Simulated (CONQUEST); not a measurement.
## TiZn under changes of volume

One of the cells (15.240 Å³/atom); the others are scaled copies at fixed shape and fractional positions:

```
Zn Ti
1.0
     3.12375    0.00000    0.00000
     0.00000    3.12375    0.00000
     0.00000    0.00000    3.12375
Zn Ti
1 1
Direct
  0.00000 0.00000 0.00000
  0.50000 0.50000 0.50000
```

The cell comes from a database or a generator and needn't be the stable form of this composition.

```yaml
Program: CONQUEST 1.3
Functional: PBE
Potentials_or_basis: PseudoDojo NC PBE, DZP, grid of 36 × 36 × 36 points
k_mesh: 9 × 9 × 9
Occupations: fermi-dirac, width 0.05 eV
Spin: no spin polarisation
```

| volume (Å³/atom) | energy over the lowest point (meV/atom) | pressure (GPa) | gap on the mesh (eV) |
| --- | --- | --- | --- |
| 14.326 | 54.08 | 13.5 | 0.26 |
| 14.631 | 32.03 | 9.9 | 0.24 |
| 14.936 | ? | ? | ? |
| 15.240 | 7.15 | 4.1 | 0.21 |
| 15.545 | 0.55 | 2.1 | 0.19 |
| 15.850 | 0.00 | -0.9 | 0.18 |
| 16.155 | 3.41 | -2.8 | 0.17 |

What does the run at 14.936 Å³/atom give?

Energy over the lowest point 16.70 meV/atom; pressure 6.4 GPa; gap on the mesh 0.22 eV.

Worked out: A Birch-Murnaghan fit of order 3 (a polynomial in V^(-2/3)) to the other rows has its minimum at 15.76 Å³/atom with B0 = V·E''(V) = 115 GPa and B' = 3.4. It gives 16.76 meV/atom at 14.936 Å³/atom, against the run's 16.70, and -dE/dV = 6.8 GPa, against 6.4. A straight line through the other rows of the gap, of slope -0.76 eV per unit of ln V, gives 0.23 eV, against the run's 0.22.

Energies are extrapolated to zero smearing.

Caveats: an odd mesh through Γ misses points on the zone boundary, where band edges often lie; the basis of atomic orbitals isn't converged, which shifts pressures, moduli and gaps.

Timing: 7 timed runs behind this (PBE equation of state) took 90 to 97 s of wall time each (median 94 s), on one thread of Intel Xeon Platinum 8581C (Emerald Rapids). Launch command: `OMP_NUM_THREADS=1 Conquest`. The hosts were shared with other jobs, which can slow a run.
